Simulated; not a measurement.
# Field gradients at the nuclei in Ta2O5

The cell is a COD entry, ions relaxed with PBE at fixed cell.

```xyz
14
Lattice="3.6770 0.0000 0.0000 0.0000 6.2170 0.0000 0.0000 0.0000 7.7940" Properties=species:S:1:pos:R:3 pbc="T T T"
Ta    1.8385    3.1085    3.8970
Ta    1.8385    3.1085    0.0000
Ta    0.0000    0.0000    3.8970
Ta    0.0000    0.0000    0.0000
O     3.6718    4.2150    3.8970
O     0.0052    2.0020    3.8970
O     0.0052    4.2150    0.0000
O     3.6718    2.0020    0.0000
O     1.8385    3.1085    5.8455
O     1.8385    3.1085    1.9485
O     1.8385    0.0000    3.8970
O     1.8385    0.0000    0.0000
O     0.0000    0.0000    5.8455
O     0.0000    0.0000    1.9485
```

Sites (sets of like atoms) are named by element and the number of their first atom in this list.

The numbers come from a DFT calculation (PBE, plane waves and PAW (field gradients read without the response of the frozen cores, which leaves them typically 4 to 6 % off), scalar-relativistic, 420 eV cutoff, Γ-centred 6×4×3 k-points, Fermi–Dirac smearing 0.02 eV).

V_zz is the principal component of the electric field gradient with the largest magnitude, η = (V_xx − V_yy)/V_zz and C_Q = eQV_zz/h. Directions are in the Cartesian axes of the cell vectors above, for the atom listed; none is given where the gradient is under 0.02 or η is above 0.95.

Task: Which values are expected at the nuclei?

Result: 

```
site  first atom                 first shell  V_zz (10²¹ V/m²)     η  direction of V_zz (x, y, z)
 Ta1           1          6 O at 1.95–2.15 Å              63.9  0.80              -0.02 1.00 0.00
 Ta3           3          6 O at 1.84–2.00 Å             -46.5  0.90               1.00 0.00 0.00
  O5           5         3 Ta at 2.00–2.15 Å              6.44  0.54               1.00 0.00 0.00
  O9           9  2 Ta at 1.95 Å, angle 180°             -2.76  0.71               1.00 0.00 0.00
 O11          11  2 Ta at 1.84 Å, angle 180°              7.10  0.03               0.00 1.00 0.00
 O13          13  2 Ta at 1.95 Å, angle 180°             -2.45  0.18               1.00 0.00 0.00
```

At this cell the PBE pressure is 8 GPa (principal stresses up to 16 GPa in size), so it isn't the equilibrium cell of PBE. The entry's cell may itself be off. This high-symmetry form of Ta2O5 is unstable when cold, to bending of the straight metal–oxygen–metal chains of this idealised model. The symmetry of the cell holds that distortion back, wholly or in part, and it would change the field gradients, the more the larger the distortion. Without spin–orbit coupling the gradients at and beside Ta can be off by some per cent, at some sites by more. With a gap of 0.3 eV on this mesh, the gradients can still move by some per cent as the k-mesh gets denser.

The run behind this (14 atoms in its input) needed 40 s (wall time) on one thread of Intel Xeon Platinum 8488C (Sapphire Rapids), with a peak memory of 0.63 GiB. Launch command: `dft run input.yaml --threads 1 --pin off --max-ram 3072MiB --backend cpu --events-out ev --progress --plain --runs-dir out`. The host was shared, so the time is rough. The program was a development build.
